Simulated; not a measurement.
Hf2N: how the energy converges with the cutoff

Hf2N, P1, a = 5.370 Å, b = 5.341 Å, c = 3.280 Å, α, β, γ = 90.5°, 90.2°, 88.6°. The program: PBE, PAW, cutoff varied, Γ-centred 6×6×8 mesh on 6 atoms, Gaussian smearing 0.10 eV; no spin polarisation. Single points at one geometry with displaced atoms, the cutoff alone changed; ΔE is the energy at zero smearing over the run at 600 eV. The runs up to 350 eV lie under the cutoff recommended for these PAW datasets.

| cutoff (eV) | ΔE (meV/atom) |
| --- | --- |
| 200 | ? |
| 250 | 961.83 |
| 300 | 150.30 |
| 350 | 27.07 |
| 420 | 2.58 |

Assume ΔE falls exponentially with the cutoff, fit y = ln ΔE against x, the cutoff in eV, to the other rows, and predict the missing value.

y = 6.869, 5.013, 3.298, 0.948. Means x = 330.0, y = 4.0320; Σ(Δx)² = 15800, ΣΔxΔy = -548.6; the slope is their ratio. y = 15.49 − 0.03472 x, a factor of ten per 66 eV. At 200 eV this gives ΔE = 5146.13 meV/atom. The run gave 4818.95, a ratio of 1.07. The decay is steady over these rows.

8 further runs of this set didn't finish or converge.

Cost: 6 runs of about 5.9 core-minutes in all, on AMD EPYC 7R43 (Zen 3) (shared hosts).